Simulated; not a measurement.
The system is CsO2.

```
Cs O
1.0
    -2.23850    2.23850    3.67500
     2.23850   -2.23850    3.67500
     2.23850    2.23850   -3.67500
Cs O
1 2
Direct
  0.00000 0.00000 0.00000
  0.58110 0.58110 0.00000
  0.41890 0.41890 0.00000
```

Base run:

- Program: an electronic-structure code
- Functional: r2SCAN
- Potentials or basis: built-in PAW
- Cutoff: 500 eV (not typed: the program's choice for these potentials)
- k mesh: 8 × 8 × 8
- Occupations: fermi-dirac, width 0.05 eV
- Spin: no spin polarisation

Its results: band gap on the k mesh none (metal or under the smearing width); pressure 6.1 GPa; largest force 8.919 eV/Å.

Problem. After a change of settings the same cell gave: band gap on the k mesh none (metal or under the smearing width); pressure 9.7 GPa; largest force 9.717 eV/Å. Which change was it?
A. functional from r2SCAN to LDA; cutoff from 500 eV (not typed: the program's choice for these potentials) to 420 eV (not typed: the program's choice for these potentials)
B. functional from r2SCAN to PBEsol; cutoff from 500 eV (not typed: the program's choice for these potentials) to 420 eV (not typed: the program's choice for these potentials)
C. functional from r2SCAN to BLYP; cutoff from 500 eV (not typed: the program's choice for these potentials) to 420 eV (not typed: the program's choice for these potentials)
D. functional from r2SCAN to RPBE; cutoff from 500 eV (not typed: the program's choice for these potentials) to 420 eV (not typed: the program's choice for these potentials)

Solution. D.

Caveats: spin-orbit coupling is left out, which moves the levels of the heavy elements; an odd number of electrons without spin polarisation forces a metal; a magnetic or distorted state may lie lower; the PAW data sets come from PBE, with cores solved anew for the run's functional, which leaves a small shift of forces and pressure.

Time and hardware: 7 timed runs behind this (inputs of 3 atoms) took 4.4 to 10 s of wall time each (median 4.7 s), on 2 threads of Arm Neoverse V2. Among them: PBEsol band structure, 4.4 s; LDA band structure, 4.5 s; PBE band structure, 4.5 s; RPBE band structure, 5.5 s; BLYP band structure, 5.8 s; r2SCAN band structure, 10 s. Launch command: `dft run input.yaml --threads 2 --pin off --max-ram 5632MiB --backend cpu --events-out ev --progress --plain --runs-dir out`. Each time covers all that its run computed. The hosts were shared with other jobs. The program was a development build.
